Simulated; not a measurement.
A plane-wave DFT run (scalar-relativistic PAW potentials unless the input names others): input and command.

```yaml
crystal:
  lattice:
    - [3.9408035064, 0.0, 0.0]
    - [-1.9704017532, 3.4128359478, 0.0]
    - [0.0, 0.0, 5.3557221455]
  atoms:
    - { symbol: Te, position: [0.3333333333, 0.6666666667, 0.2566359069] }
    - { symbol: Te, position: [0.6666666667, 0.3333333333, 0.7433640931] }
    - { symbol: Rh, position: [0.0, 0.0, 0.0] }
basis:
  ecutwfc: 420
kpoints:
  mp_grid: { grid: [1, 1, 1] }
hamiltonian:
  xc: pbe
  dispersion: d3bj
scf:
  occupations: { method: gaussian, width: 0.1 }
  max_iter: 60
output:
  forces: true
  eigenvalues: true
  stress: true
```

```bash
dft run input.yaml --threads 1 --pin off --max-ram 2560MiB --backend cpu --events-out ev --progress --plain --runs-dir out
```

Abridged log:
```
Basis set: ecut = 420 eV, 1397 PW (Γ), exchange–correlation on 54×54×72 points (8 copies of the dense FFT grid, shifted against one another)
Bands: 30, of which v1, the nominal top of the filled ones, is band 25 counted from 1 (24 counted from 0)
Symmetry: 12 space group operations
k-points: 1
SCF iter   1: F=—  HF=-20355.164628 eV  |F-HF|=—  |Δ(HF+E_count)|=         —  Δρ=5.45e-2  dr2=1.95e0  ethr=1.77e-3  ⟨swp⟩=9.0  Hψ=147  notcnv=0
SCF iter   2: F=—  HF=-20354.837150 eV  |F-HF|=—  |Δ(HF+E_count)|=   3.27e-1  Δρ=4.04e-2  dr2=1.14e0  ethr=1.77e-3  ⟨swp⟩=4.0  Hψ=71  notcnv=0
SCF iter   3: F=—  HF=-20354.792032 eV  |F-HF|=—  |Δ(HF+E_count)|=   4.51e-2  Δρ=2.99e-2  dr2=7.63e-1  ethr=1.77e-3  ⟨swp⟩=3.0  Hψ=53  notcnv=0
SCF iter   4: F=—  HF=-20354.743712 eV  |F-HF|=—  |Δ(HF+E_count)|=   4.83e-2  Δρ=1.81e-2  dr2=3.01e-1  ethr=1.56e-3  ⟨swp⟩=2.0  Hψ=32  notcnv=0
SCF iter   5: F=—  HF=-20354.727519 eV  |F-HF|=—  |Δ(HF+E_count)|=   1.62e-2  Δρ=7.60e-3  dr2=5.34e-2  ethr=6.13e-4  ⟨swp⟩=2.0  Hψ=31  notcnv=0
SCF iter   6: F=—  HF=-20354.726891 eV  |F-HF|=—  |Δ(HF+E_count)|=   6.28e-4  Δρ=1.87e-3  dr2=3.21e-3  ethr=1.09e-4  ⟨swp⟩=2.0  Hψ=32  notcnv=0
SCF iter   7: F=—  HF=-20354.730717 eV  |F-HF|=—  |Δ(HF+E_count)|=   3.83e-3  Δρ=4.65e-3  dr2=1.69e-2  ethr=6.55e-6  ⟨swp⟩=2.0  Hψ=43  notcnv=0
SCF iter   8: F=—  HF=-20354.729782 eV  |F-HF|=—  |Δ(HF+E_count)|=   9.35e-4  Δρ=1.51e-3  dr2=1.98e-3  ethr=6.55e-6  ⟨swp⟩=1.0  Hψ=30  notcnv=0
SCF iter   9: F=—  HF=-20354.729792 eV  |F-HF|=—  |Δ(HF+E_count)|=   9.18e-6  Δρ=3.99e-4  dr2=1.15e-4  ethr=4.05e-6  ⟨swp⟩=1.0  Hψ=30  notcnv=0
SCF iter  10: F=—  HF=-20354.729737 eV  |F-HF|=—  |Δ(HF+E_count)|=   5.48e-5  Δρ=1.15e-4  dr2=9.37e-6  ethr=2.35e-7  ⟨swp⟩=1.0  Hψ=38  notcnv=0
SCF iter  11: F=—  HF=-20354.729771 eV  |F-HF|=—  |Δ(HF+E_count)|=   3.40e-5  Δρ=1.90e-5  dr2=2.52e-7  ethr=1.91e-8  ⟨swp⟩=2.0  Hψ=31  notcnv=0
SCF iter  12: F=-20354.729771 eV  HF=-20354.729771 eV  |F-HF|=7.62e-9  |Δ(HF+E_count)|=   9.85e-8  Δρ=2.90e-6  dr2=3.01e-9  ethr=2.04e-10  ⟨swp⟩=6.0  Hψ=123  notcnv=0
SCF 1 converged in 12 iterations: F = -20354.729771 eV  dr2 = 3.01e-9
SCF converged after 12 iterations
Free energy (F): -20354.729771 eV
Harris-Foulkes:  -20354.729771 eV  (|F-HF|=7.62e-9)
Internal energy: -20354.625762 eV  (E = F + TS)
E sigma→0 (E₀):  -20354.677767 eV
Entropy (-TS):   -0.104009 eV (-34.670 meV/atom)
Fermi energy:    14.999682 eV
  E_disp       = -1.571185  (pairwise vdW)
--- Forces (eV/Å), atoms counted from 1 ---
  atom   1  Te     0.00000000     0.00000000    -1.19168304
  atom   2  Te     0.00000000     0.00000000     1.19168304
  atom   3  Rh     0.00000000     0.00000000     0.00000000
--- Stress (GPa, compression-positive) ---
       31.871906       0.000000       0.000000
        0.000000      31.871906       0.000000
        0.000000       0.000000      19.965667
  P = ⅓ Tr σ = 27.9032 GPa (279.032 kbar)
```

What is wrong with this input?

The fault is one k-point for a small cell (kpoints.mp_grid.grid: [12, 12, 8] → [1, 1, 1], the first being the value of the sound run). Setting it back cures it. The run converged all the same, with an energy at zero smearing 3.6 eV/atom above the reference's, pressure 27.90 GPa, largest force 1.192 eV/Å, no gap on the mesh, so convergence alone doesn't show that an input is right. A reference run on usual settings, whose relaxation ended at this geometry, converged, and the end of its own relaxation has pressure -1.75 GPa, largest force 0.001 eV/Å, no gap on the mesh (its cell was held, or driven to that pressure on purpose).

Time: 0.66 s on 1 thread of Arm Neoverse V2, with other jobs on the host, peak memory 0.28 GiB.